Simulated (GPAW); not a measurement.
Crystal: GaAs.

```
As Ga
1.0
     3.99359    0.00000    0.00000
    -1.99680    3.45855    0.00000
     0.00000    0.00000    6.58611
As Ga
2 2
Direct
  0.66667 0.33333 0.87402
  0.33333 0.66667 0.37402
  0.66667 0.33333 0.49998
  0.33333 0.66667 0.99998
```

Measurements of this composition are mostly on another form, of space group No. 216.

* Program: GPAW 26.7.0
* Task: relaxation of cell and atoms
* Functional: BP86
* Potentials or basis: PAW data sets generated in the run's folder for this functional
* Cutoff: 600 eV
* Basis: pw
* k mesh: 6 × 6 × 3
* Occupations: fermi-dirac, width 0.05 eV
* Spin: no spin polarisation

At the start: pressure 4.0 GPa; volume 22.74 Å³/atom.

How do energy, volume and symmetry change on relaxing?

Over 14 steps the energy falls by 15.6 meV/atom and the volume is 24.25 Å³/atom (+6.6 %); space group P6_3mc (No. 186, to 0.05 Å).

Step by step:
```
step  energy change (eV)  largest force (eV/Å)  pressure (GPa)  volume (Å³)
   1              0.0000                0.0241            3.97        90.97
   2             -0.0092                0.0174            3.64        91.35
   3             -0.0246                0.0061            3.02        92.10
   4             -0.0416                0.0061            2.19        93.15
   5             -0.0552                0.0143            1.27        94.44
   6             -0.0622                0.0140            0.35        95.88
   7             -0.0614                0.0009           -0.52        97.38
   8             -0.0615                0.0008           -0.51        97.36
   9             -0.0616                0.0007           -0.50        97.33
  10             -0.0617                0.0006           -0.47        97.29
  11             -0.0618                0.0005           -0.44        97.24
  12             -0.0620                0.0003           -0.40        97.17
  13             -0.0622                0.0002           -0.36        97.09
  14             -0.0624                0.0000           -0.31        97.00
```

Final structure:
```cif
data_structure
_symmetry_space_group_name_H-M 'P 1'
_symmetry_Int_Tables_number 1
_cell_length_a 4.0804
_cell_length_b 4.0804
_cell_length_c 6.7274
_cell_angle_alpha 90.000
_cell_angle_beta 90.000
_cell_angle_gamma 120.000
_cell_volume 97.00
loop_
_atom_site_label
_atom_site_type_symbol
_atom_site_fract_x
_atom_site_fract_y
_atom_site_fract_z
_atom_site_occupancy
As1 As 0.66667 0.33333 0.87391 1
As2 As 0.33333 0.66667 0.37391 1
Ga1 Ga 0.66667 0.33333 0.50009 1
Ga2 Ga 0.33333 0.66667 0.00009 1
```

Caveat: the real-space grid changes only in steps as the cell moves.

Cost: the BP86 cell relaxation behind this (4 atoms in its input) needed 82 s (wall time) on one thread of AMD EPYC 9B45 (Zen 5). The host was shared, so the time is rough.
